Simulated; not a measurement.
ZrCu at several levels of theory

One geometry, relaxed with PBE, and single points on it; plane waves with PAW potentials, scalar-relativistic unless the row names spin-orbit coupling. No spin polarisation. Meshes are on the primitive cell of 4 atoms. Gaps are the least over mesh and band path; pressure is positive in compression. Smearing is Gaussian, 0.10 eV.

Space group P2_1/m (No. 11). a = 3.244 Å, b = 4.138 Å, c = 5.496 Å, α = 90.00°, β = 107.00°, γ = 90.00°
```tsv
atom	site	symmetry	x	y	z
Zr	2e	m	0.3482	0.7500	0.1956
Cu	2e	m	0.0702	0.7500	0.6406
```

```json
{"level": "PBE", "cutoff (eV)": "420", "k mesh": "14×10×8", "gap (eV)": "0", "pressure (GPa)": "0.0", "rough cost with bands (core-min)": "1.5"}
```

Question: What do r2SCAN, PBE with spin-orbit coupling, PBEsol give on the same cell?

Answer:
| level | cutoff (eV) | k mesh | gap (eV) | pressure (GPa) | rough cost with bands (core-min) |
| --- | --- | --- | --- | --- | --- |
| r2SCAN | 500 | 14×10×8 | 0 | -1.8 | 2.5 |
| PBE with spin-orbit coupling | 420 | 14×10×8 | 0 | 0.0 | 5 |
| PBEsol | 420 | 14×10×8 | 0 | -5.1 | 1.4 |